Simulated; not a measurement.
# ZnAg at several levels of theory

One geometry, relaxed with PBE, and single points on it; plane waves with PAW potentials, scalar-relativistic unless the row names spin-orbit coupling. No spin polarisation. Meshes are on the primitive cell of 2 atoms. Gaps are the least over mesh and band path; pressure is positive in compression. Smearing is Gaussian, 0.10 eV.

```cif
data_structure
_symmetry_space_group_name_H-M 'Pm-3m'
_symmetry_Int_Tables_number 221
_cell_length_a 3.1825
_cell_length_b 3.1825
_cell_length_c 3.1825
_cell_angle_alpha 90.000
_cell_angle_beta 90.000
_cell_angle_gamma 90.000
_cell_volume 32.23
loop_
_atom_site_label
_atom_site_type_symbol
_atom_site_symmetry_multiplicity
_atom_site_Wyckoff_symbol
_atom_site_fract_x
_atom_site_fract_y
_atom_site_fract_z
_atom_site_occupancy
Zn1 Zn 1 b 0.50000 0.50000 0.50000 1
Ag1 Ag 1 a 0.00000 0.00000 0.00000 1
```

```json
{"level": "PBE", "cutoff (eV)": "420", "k mesh": "14×14×14", "gap (eV)": "0", "pressure (GPa)": "0.0", "rough cost with bands (core-min)": "0.4"}
```

**Question.** What do r2SCAN, PBE with spin-orbit coupling, PBEsol give on the same cell?

**Answer.**
```
                       level cutoff (eV) k mesh gap (eV) pressure (GPa) rough cost with bands (core-min)
                      r2SCAN          500  14×14×14         0            -4.0                               0.6
PBE with spin-orbit coupling          420  14×14×14         0            -0.1                               0.7
                      PBEsol          420  14×14×14         0            -6.2                               0.4
```